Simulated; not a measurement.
## Competing spin states in MnIn₂S₄

```
Mn In S
1.0
     0.00000    5.35500    5.35500
     5.35500    0.00000    5.35500
     5.35500    5.35500    0.00000
Mn In S
2 4 8
Direct
  0.00000 0.00000 0.00000
  0.25000 0.25000 0.25000
  0.62500 0.62500 0.62500
  0.12500 0.62500 0.62500
  0.62500 0.62500 0.12500
  0.62500 0.12500 0.62500
  0.38000 0.38000 0.38000
  0.39000 0.87000 0.87000
  0.38000 0.38000 0.86000
  0.87000 0.39000 0.87000
  0.86000 0.38000 0.38000
  0.87000 0.87000 0.87000
  0.38000 0.86000 0.38000
  0.87000 0.87000 0.39000
```

All energies were calculated with an electronic-structure code (PBE with U_eff = 4.0 eV on Mn d (all-electron-ortho-atomic projectors); 420 eV; 5×5×5 Γ-centred mesh; fermi-dirac occupations of width 0.050 eV). The atoms are fixed and numbered as listed; spin is collinear, without spin-orbit coupling.

Different starts of the self-consistent cycle ended in different solutions. Their moments in μB:

```
state   Mn1    Mn2  other atoms together  size of the net moment a cell
    A  0.00   0.00                  0.00                           0.00
    B  4.28  -4.28                  0.00                           0.00
    C  4.28   4.28                  0.22                          10.00
```

Site moments are taken in small spheres that don't touch (radius about 0.4 of the atom's shortest bond), so those of the magnetic atoms read low, and they needn't add up to the net moment. State A was run without spin polarisation.

**Question.** Rank the states by energy at zero smearing.

**Answer.** State B (antiparallel, compensated) comes first by a margin too small to trust; C (parallel moments) lies 0.6 meV above it, A (without moments) lies 665 meV above it, all counted an atom of the cell. The two lowest differ by only 4.2 meV for each atom with a column above, which mesh or functional could overturn.

**Question.** How much does the cell gain by forming moments?

**Answer.** 665 meV an atom of the cell, or 4653 meV for each Mn atom, against state A, which has none. A run without spin would miss this and give wrong energies and forces. That state isn't the paramagnet, which keeps its moments, so this is no ordering energy, and a U raises it further by its penalty on part-filled orbitals.

The cell is that of a Crystallography Open Database entry, unchanged.

Caveats: only orders that fit this cell and collinear spins were tried, so the true order may need a larger cell or canted moments; atoms and cell are not relaxed, and each state would relax in its own way; the U is a value in common use, not computed for this crystal; the k mesh is coarse, so differences of a few meV are uncertain where a state is a metal; one start a pattern, so a lower state of the same pattern may exist.
